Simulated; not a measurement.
## TePd: the effect of functional

The system is TePd.

```
CELL_PARAMETERS angstrom
4.12423 0.00000 0.00000
-2.06212 3.57169 0.00000
0.00000 0.00000 5.63383
ATOMIC_POSITIONS crystal
Te 0.66667 0.33333 0.75000
Te 0.33333 0.66667 0.25000
Pd 0.00000 0.00000 0.50000
Pd 0.00000 0.00000 0.00000
```

The cell isn't the ideal one: volume scaled by 0.98.

Alike in all runs:

```yaml
Program: an electronic-structure code
Task: single point
Potentials_or_basis: built-in PAW
k_mesh: 7 × 7 × 5
Occupations: fermi-dirac, width 0.05 eV
Spin: no spin polarisation
```

| functional | cutoff | pressure (GPa) |
| --- | --- | --- |
| LDA | 420 eV (not typed: the program's choice for these potentials) | -1.1 |
| PBEsol | 420 eV (not typed: the program's choice for these potentials) | 1.7 |
| r2SCAN | 500 eV (not typed: the program's choice for these potentials) | ? |

Question: What does the run with functional r2SCAN give?

Answer: Pressure 5.6 GPa.

Caveats: the PAW data sets come from PBE, with cores solved anew for the run's functional, which leaves a small shift of forces and pressure.

Wall times with 4 atoms in the input: PBEsol single point, 4 s; LDA single point, 5.6 s; r2SCAN single point, 11 s. They ran on one thread of Intel Xeon at 2.3 GHz. Each time covers all that its run computed. The hosts were shared with other jobs. The program was a development build.
